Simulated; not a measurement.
CaSn3: projected DOS by orbital

```xyz
4
Lattice="4.7320 0.0000 0.0000 0.0000 4.7320 0.0000 0.0000 0.0000 4.7320" Properties=species:S:1:pos:R:3 pbc="T T T"
Ca    0.0000    0.0000    0.0000
Sn    0.0000    2.3660    2.3660
Sn    2.3660    0.0000    2.3660
Sn    2.3660    2.3660    0.0000
```

Atoms are numbered in the order listed.

The cell is COD entry 5910066, as deposited and not checked against the literature; nothing was relaxed. It is an old determination, and later ones may differ.

No spin–orbit coupling, which matters for the heavy atoms here.

These are results of DFT, PBE, all-electron LAPW, scalar-relativistic, not measurements.

Numerical set-up: a Γ-centred 9×9×9 k mesh, Fermi–Dirac smearing of 0.08 eV, basis error target 1 meV/atom, no spin polarisation.

States per eV for one atom of each kind, in 0.4 eV bins named by their centres, from the Fermi level, projected on a minimal set of Löwdin-orthogonalised atomic shells; orbitals are real harmonics on the Cartesian axes, equal curves share a column, and empty bins are left out, as is all above 2.6 eV, near the top of the computed bands.

Sn2 5p:

```
# E all pz=py px
-10.3 0.01 0.00 0.00
-9.9 0.03 0.01 0.02
-9.5 0.06 0.01 0.04
-9.1 0.11 0.01 0.08
-8.7 0.09 0.01 0.07
-8.3 0.07 0.01 0.06
-7.9 0.08 0.02 0.03
-7.5 0.15 0.06 0.02
-7.1 0.17 0.07 0.03
-6.7 0.11 0.04 0.04
-6.3 0.12 0.04 0.04
-5.9 0.09 0.03 0.04
-5.5 0.06 0.02 0.02
-5.1 0.04 0.01 0.01
-4.7 0.01 0.00 0.00
-4.3 0.03 0.00 0.02
-3.9 0.25 0.08 0.09
-3.5 0.41 0.15 0.10
-3.1 0.56 0.21 0.14
-2.7 0.66 0.24 0.18
-2.3 0.73 0.27 0.19
-1.9 0.67 0.26 0.16
-1.5 0.57 0.23 0.11
-1.1 0.64 0.25 0.14
-0.7 0.37 0.13 0.10
-0.3 0.55 0.22 0.10
0.1 0.26 0.11 0.04
0.5 0.59 0.21 0.18
0.9 0.43 0.16 0.12
1.3 0.57 0.21 0.14
1.7 0.44 0.16 0.12
2.1 0.45 0.16 0.14
2.5 0.38 0.12 0.14
```

Ca1 4s:

```
# E all
-10.3 0.05
-9.9 0.10
-9.5 0.09
-9.1 0.06
-8.7 0.03
-8.3 0.01
-7.9 0.04
-7.5 0.06
-7.1 0.03
-6.7 0.01
-6.3 0.01
-5.9 0.01
-3.9 0.05
-3.5 0.08
-3.1 0.06
-2.7 0.05
-2.3 0.03
-1.9 0.02
-1.5 0.03
-1.1 0.03
-0.7 0.01
-0.3 0.02
0.1 0.01
0.5 0.03
0.9 0.02
1.3 0.07
1.7 0.22
2.1 0.27
2.5 0.16
```

Sn2 5s:

```
# E all
-10.3 0.04
-9.9 0.11
-9.5 0.17
-9.1 0.26
-8.7 0.21
-8.3 0.17
-7.9 0.17
-7.5 0.35
-7.1 0.52
-6.7 0.40
-6.3 0.35
-5.9 0.28
-5.5 0.24
-5.1 0.21
-4.7 0.07
-3.9 0.01
-3.5 0.03
-3.1 0.05
-2.7 0.06
-2.3 0.06
-1.9 0.07
-1.5 0.09
-1.1 0.12
-0.7 0.08
-0.3 0.09
0.1 0.03
0.5 0.12
0.9 0.08
1.3 0.11
1.7 0.07
2.1 0.06
2.5 0.03
```

Time and hardware: the run behind this (4 atoms in its input) needed 51 s of wall time on one thread (processor not recorded). The program was a development build.
